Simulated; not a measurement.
**Convergence test, YOF**

Theory: DFT PBE, scalar-relativistic, plane waves, PAW.

```cif
data_structure
_symmetry_space_group_name_H-M 'P 1'
_symmetry_Int_Tables_number 1
_cell_length_a 3.7532
_cell_length_b 3.7720
_cell_length_c 5.5926
_cell_angle_alpha 89.636
_cell_angle_beta 91.451
_cell_angle_gamma 91.340
_cell_volume 79.13
loop_
_atom_site_label
_atom_site_type_symbol
_atom_site_fract_x
_atom_site_fract_y
_atom_site_fract_z
_atom_site_occupancy
Y1 Y 0.44874 0.98599 0.72876 1
Y2 Y 0.97582 0.49592 0.31964 1
O1 O 0.96318 0.02409 0.50231 1
O2 O 0.51367 0.45845 0.50989 1
F1 F 0.51335 0.48590 0.00808 1
F2 F 0.04094 0.94281 0.99817 1
```

```json
{
 "Γ-centred k-mesh": "6×6×4",
 "occupation rule": "Gaussian smearing, 0.02 eV",
 "spin treatment": "unpolarised",
 "valence charge of the PAW sets": "Y 11, O 6, F 7"
}
```

The atoms are held and the plane-wave cutoff is swept. Energies are extrapolated to zero smearing and count from the reference run, 600 eV. The cell was strained and its atoms displaced at random, so that forces don't vanish. Pressure is positive in compression and holds a correction for the finite cutoff (Pulay stress).

Times are rough; the reference took 22 s on 1 thread of Intel(R) Xeon(R) Processor @ 2.70GHz, on a shared host, peak memory 0.51 GiB.

(1) One run gave ΔE = 366 meV/atom and P = 10.51 GPa. Which plane-wave cutoff did it use, of 200, 250, 300, 350, 420?

## Answers

(1) 300 eV. All runs:

| cutoff (eV) | ΔE (meV/atom) | P (GPa) | largest change of a force component (eV/Å) | gap on mesh (eV) | plane waves at Γ | wall time (s) |
| --- | --- | --- | --- | --- | --- | --- |
| 200 | 5786 | 7.67 | 0.541 | 4.340 | 511 | 7.3 |
| 250 | 1570 | 9.38 | 0.205 | 4.768 | 695 | 11 |
| 300 | 366 | 10.51 | 0.043 | 4.832 | 943 | 9.4 |
| 350 | 68.6 | 10.89 | 0.019 | 4.818 | 1173 | 13 |
| 420 | 3.63 | 10.96 | 0.001 | 4.820 | 1541 | 15 |
| 600 | 0.00 | 10.96 | 0.000 | 4.820 | 2661 | 22 |